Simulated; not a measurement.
# O on a Se site in ZnSe, calculated

All numbers are calculated (PBE, no spin polarisation, no spin-orbit coupling; PAW set soft_2, 420 eV, k-mesh 2×2×2 shifted by half a step), not measured.

The relaxed host crystal (Kohn–Sham gap 1.15 eV):

```xyz
2
Lattice="0.0000 2.8659 2.8659 2.8659 0.0000 2.8659 2.8659 2.8659 0.0000" Properties=species:S:1:pos:R:3 pbc="T T T"
Zn    0.0000    0.0000    0.0000
Se    4.2988    4.2988    4.2988
```

Supercell of 32 atoms, rows of the matrix [[-1,3,-1],[3,-1,-1],[-1,-1,-1]] times the cell vectors; O on a Se site at (0.750, 0.750, 0.750) in fractions of the cell above. Atoms are relaxed at the host's cell.

Distances from the O atom (Å), by shell of the perfect crystal:

```csv
shell,perfect crystal,"relaxed, charge 0"
4 Zn,2.48,2.11
```

```json
{"charge": "0", "gap of the cell on the mesh (eV)": "2.12", "carriers": "none in the bands"}
```

On this mesh the host's own supercell has a gap of 2.97 eV.

Formation energy of the neutral defect: -0.39 eV, taking atoms from and to the elements' standard states (no corrections for gases), so it belongs to those chemical potentials alone.

The negative sign shows that O binds the host's other elements more strongly than Se does.

Relaxed cell at charge 0:

```
ZnSe O_Se charge 0
1.0
     5.7318   -5.7318    5.7318
    -5.7318    5.7318    5.7318
    -5.7318   -5.7318   -5.7318
Zn O Se
16 1 15
Direct
  0.2500 0.7872 0.0000
  0.5049 0.7529 0.7529
  0.7480 0.7451 0.4980
  0.0372 0.0000 0.0000
  0.2500 0.0000 0.7872
  0.0029 0.7529 0.2549
  0.7520 0.2471 0.0000
  0.4971 0.0000 0.5020
  0.7520 0.0000 0.2471
  0.0029 0.2549 0.7529
  0.4971 0.5020 0.0000
  0.2500 0.2471 0.5020
  0.7480 0.4980 0.7451
  0.4628 0.2128 0.2128
  0.9951 0.4980 0.4980
  0.2500 0.5020 0.2471
  0.2500 0.0000 0.0000
  0.4942 0.0000 0.7549
  0.7500 0.0000 0.5000
  0.0049 0.2442 0.0000
  0.2500 0.2442 0.7549
  0.0049 0.0000 0.2442
  0.7500 0.5000 0.0000
  0.4951 0.2451 0.4893
  0.7393 0.2451 0.2451
  0.0058 0.5107 0.7558
  0.4942 0.7549 0.0000
  0.2500 0.5000 0.5000
  0.7607 0.7558 0.7558
  0.4951 0.4893 0.2451
  0.0058 0.7558 0.5107
  0.2500 0.7549 0.2442
```

Caveats: semilocal functionals make gaps too small, which shifts levels too; small supercell, so energies and levels can be off by tenths of an eV; the atoms kept the symmetry of the start, so a distorted state could lie lower; O is far smaller than the atom it replaces and is held at the site's centre by symmetry, which is probably a saddle, so distances and energy may not be the defect's.

Run times: 5 of the runs behind this needed 2 to 67 s of wall time each (median 11 s), on 8 threads of Arm Neoverse V1. Among them: PBE cell relaxation (2 atoms), 4 s; PBE phonon run, 11 s; PBE single point (32 atoms), 15 s; PBE relaxation (32 atoms), 67 s. Launch command: `dft run input.yaml --threads 8 --pin off --max-ram 16384MiB --backend cpu --events-out ev --progress --plain --runs-dir out`. The times give a sense of scale, and aren't a controlled comparison. The machines were shared with other jobs. The program was a development build.
